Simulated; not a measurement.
**C6H8: geometry**

The task, for C6H8: geometry.

Method: the levels named in each step.

### Step 1. The structure to begin with

Bond lengths: C1–C2 1.331 Å, C2–C3 1.501 Å, C3–C4 1.529 Å, C4–C5 1.501 Å, C1–C6 1.452 Å, C5–C6 1.331 Å, C1–H7 1.080 Å, C2–H8 1.080 Å, C3–H9 1.091 Å, C3–H10 1.098 Å, C4–H11 1.091 Å, C4–H12 1.098 Å, C5–H13 1.080 Å, C6–H14 1.080 Å. Angles (14 of 24 angles, heavy atoms first): C1–C2–C3 120.8°, C2–C1–C6 120.4°, C2–C3–C4 111.3°, C3–C4–C5 111.3°, C4–C5–C6 120.8°, C1–C6–C5 120.4°, C1–C2–H8 121.6°, C3–C2–H8 117.5°, C2–C1–H7 121.5°, C6–C1–H7 118.1°, C2–C3–H9 110.5°, C2–C3–H10 108.0°, C4–C3–H9 110.0°, C4–C3–H10 109.6°.

Coordinates:

```xyz
14

C     0.8449    1.1281   -0.2004
C    -0.4597    1.3325   -0.0339
C    -1.4223    0.1813   -0.0197
C    -0.7691   -1.0807    0.5449
C     0.6152   -1.2687   -0.0033
C     1.3673   -0.2202   -0.3297
H     1.5433    1.9506   -0.2516
H    -0.8729    2.3282    0.0331
H    -2.3116    0.4331    0.5608
H    -1.7480   -0.0024   -1.0517
H    -1.3890   -1.9519    0.3259
H    -0.6943   -1.0000    1.6369
H     0.9948   -2.2782   -0.0623
H     2.3790   -0.3408   -0.6883
```

### Step 2. A rough first relaxation, PBE-D4/def2-SVP

Contents of input.yaml:

```yaml
crystal:
  periodic: [false, false, false]
  atoms:
    - { symbol: C, position_ang: [0.8449, 1.12811, -0.20041] }
    - { symbol: C, position_ang: [-0.45974, 1.33251, -0.03394] }
    - { symbol: C, position_ang: [-1.42234, 0.18128, -0.01974] }
    - { symbol: C, position_ang: [-0.76913, -1.08068, 0.54486] }
    - { symbol: C, position_ang: [0.61517, -1.26872, -0.0033] }
    - { symbol: C, position_ang: [1.36729, -0.22021, -0.32968] }
    - { symbol: H, position_ang: [1.54326, 1.95055, -0.25159] }
    - { symbol: H, position_ang: [-0.87294, 2.32822, 0.03307] }
    - { symbol: H, position_ang: [-2.3116, 0.43315, 0.56081] }
    - { symbol: H, position_ang: [-1.74801, -0.00236, -1.05169] }
    - { symbol: H, position_ang: [-1.38903, -1.95192, 0.32594] }
    - { symbol: H, position_ang: [-0.69431, -0.99999, 1.63692] }
    - { symbol: H, position_ang: [0.99475, -2.27823, -0.06226] }
    - { symbol: H, position_ang: [2.37901, -0.34081, -0.68827] }
basis:
  gaussian: { orbitals: def2-SVP }
hamiltonian:
  xc: pbe
  dispersion: d4
relax:
  f_tol: 0.03
  max_steps: 200
```

The run is started by

```bash
> dft run input.yaml --threads 4 --pin off --max-ram 10240MiB --backend cpu --events-out ev --progress --plain --runs-dir out
```

After this run come: Relaxation, PBE0-D4/def2-TZVPP.

**Question.** What will these runs give? Wanted: C1–C2 at PBE0-D4/def2-TZVPP; C1–C6 at PBE0-D4/def2-TZVPP; C2–C3 at PBE0-D4/def2-TZVPP.

As calculated:

```
                   quantity    value
C1–C2 at PBE0-D4/def2-TZVPP  1.335 Å
C1–C6 at PBE0-D4/def2-TZVPP  1.457 Å
C2–C3 at PBE0-D4/def2-TZVPP  1.499 Å
```

In words: A measured dipole moment of C6H8 is 0.437 D (NIST CCCBDB Release 22 (SRD 101), experimental dipoles); the calculated 0.50 D misses it by +14.3 %. That is PBE0-D4/def2-TZVPP.

**Sources of the measured values.**

NIST CCCBDB Release 22 (SRD 101), experimental dipoles reports, for the gas of C6H8: dipole moment 0.437 D.

Of two timed runs behind this (inputs of 14 atoms), the shorter took 5.9 s of wall time and the longer 93 s, on 4 threads of Intel Xeon Platinum 8488C (Sapphire Rapids) or Intel Xeon at 2.5 GHz (Skylake/Cascade Lake). For example: PBE0-D4/def2-TZVPP relaxation, 93 s. The hosts were shared, and the program was a development build.
